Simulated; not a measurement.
Input, command and steps of a relaxation.

```yaml
crystal:
  lattice:
    - [6.15687, 0.0, 0.0]
    - [0.0, 2.8092, 2.75739]
    - [0.0, -2.8092, 2.75739]
  atoms:
    - { symbol: Li, position: [0.5, 0.50166, 0.50166] }
    - { symbol: Li, position: [0.0, 0.50166, 0.50166] }
    - { symbol: H, position: [0.25, 0.13309, 0.98349] }
    - { symbol: H, position: [0.75, 0.98349, 0.13309] }
    - { symbol: S, position: [0.75, 0.99876, 0.47534] }
    - { symbol: S, position: [0.25, 0.47534, 0.99876] }
basis:
  ecutwfc: 500
kpoints:
  mp_grid: { grid: [4, 6, 6] }
hamiltonian:
  xc: r2scan
scf:
  occupations: { method: gaussian, width: 0.02 }
output:
  forces: true
  stress: true
  eigenvalues: true
  write_density: true
  write_potential: true
  elf: true
  volumetric_format: npy
relax:
  adjacent_minimum: "off"
  f_tol: 0.01
  max_steps: 40
```

```bash
dft run input.yaml --threads 1 --pin off --max-ram 2560MiB --backend cpu --events-out ev --progress --plain --runs-dir out
```

Method: DFT r2SCAN, scalar-relativistic, plane waves, PAW.

Of 3 frames 3 are shown, positions in Å and forces in eV/Å; the SCF threshold varies from step to step.

```xyz
6
Lattice="6.1569 0.0000 0.0000 0.0000 2.8092 2.7574 0.0000 -2.8092 2.7574" Properties=species:S:1:pos:R:3:forces:R:3 pbc="T T T" step=1 free_energy_over_end_meV_per_atom=0.10
Li    3.0784    0.0000    2.7665    0.0000    0.0000   -0.0033
Li    0.0000    0.0000    2.7665    0.0000    0.0000   -0.0033
H     1.5392   -2.3889    3.0788    0.0000    0.0455    0.0638
H     4.6177    2.3889    3.0788    0.0000   -0.0455    0.0638
S     4.6177    1.4704    4.0647    0.0000    0.0631   -0.0605
S     1.5392   -1.4704    4.0647    0.0000   -0.0631   -0.0605
6
Lattice="6.1569 0.0000 0.0000 0.0000 2.8092 2.7574 0.0000 -2.8092 2.7574" Properties=species:S:1:pos:R:3:forces:R:3 pbc="T T T" step=2 free_energy_over_end_meV_per_atom=0.01
Li    3.0784    0.0000    2.7645    0.0000    0.0000   -0.0022
Li    0.0000    0.0000    2.7645    0.0000    0.0000   -0.0022
H     1.5392   -2.4097    3.0874    0.0000    0.0275    0.0284
H     4.6177    2.4097    3.0874    0.0000   -0.0275    0.0284
S     4.6177    1.4779    4.0582    0.0000    0.0271   -0.0262
S     1.5392   -1.4779    4.0582    0.0000   -0.0271   -0.0262
6
Lattice="6.1569 0.0000 0.0000 0.0000 2.8092 2.7574 0.0000 -2.8092 2.7574" Properties=species:S:1:pos:R:3:forces:R:3 pbc="T T T" step=3 free_energy_over_end_meV_per_atom=0.00
Li    3.0784    0.0000    2.7633    0.0000    0.0000   -0.0003
Li    0.0000    0.0000    2.7633    0.0000    0.0000   -0.0003
H     1.5392   -2.4083    3.0885    0.0000    0.0001    0.0002
H     4.6177    2.4083    3.0885    0.0000   -0.0001    0.0002
S     4.6177    1.4773    4.0582    0.0000    0.0012    0.0002
S     1.5392   -1.4773    4.0582    0.0000   -0.0012    0.0002
```

Time: 58 s on 1 thread of Arm Neoverse V1, with other jobs on the host, peak memory 0.51 GiB.